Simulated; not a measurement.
The calculation used DFT PBE, scalar-relativistic, plane waves, PAW. Settings: cutoff 420 eV, Γ-centred meshes spaced at most about 0.3 Å⁻¹, and about 0.25 Å⁻¹ or finer for metals (2π included), Gaussian smearing. No spin polarisation.

Temperature and zero-point effects are left out.

Question: Order these relaxed structures of CsI₄ by energy, lowest first, with the energy over the lowest of them.
A. Space group P2_1/c (No. 14), monoclinic, a = 10.684 Å, b = 9.201 Å, c = 11.713 Å, β = 112.3°. Around Cs lie 11 I at 3.96–4.70 Å; around I on its first site lie 1 I at 3.01 Å, 1 I at 3.35 Å, 1 I at 4.08 Å and 3 Cs at 4.16–4.31 Å; I on its second site has 1 I at 2.83 Å, 1 I at 3.35 Å, 2 Cs at 4.17–4.21 Å, 2 I at 4.29–4.40 Å, 1 Cs at 4.48 Å and 1 I at 4.61 Å; around I on its third site lie 2 I at 2.90–3.01 Å, 1 Cs at 4.10 Å, 2 I at 4.18–4.29 Å, 1 Cs at 4.70 Å and 4 I at 4.71–4.88 Å; 1 more site not described.
B. Space group Im-3m (No. 229), cubic, a = 8.425 Å. Cs is surrounded by 8 I at 3.65 Å; I has 2 Cs at 3.65 Å and 6 I at 4.21 Å.

Answer: A (0 meV/atom), B (579 meV/atom). Counting I atoms around Cs (those within 1.25 times the shortest such distance or 1.15 times the sum of covalent radii, 1.27 where that leaves under three): A has Cs 11; B has Cs 8. A holds I–I units of three or more atoms (shortest 2.83 Å); in B the shortest I–I distance is 4.21 Å. Origin: A, reached from a Materials Project cell; B, invented.

Spin–orbit coupling, which can matter for I, is left out. In Im-3m an odd number of electrons in the primitive cell allows no gap without spin; a larger cell or a magnetic state could open one. A magnetic state wasn't ruled out in cells without spin, among them Im-3m. Cells relaxed within their symmetry can be saddle points. Some structure types and database cells were kept out of the candidates from the start, so a known form may be missing.
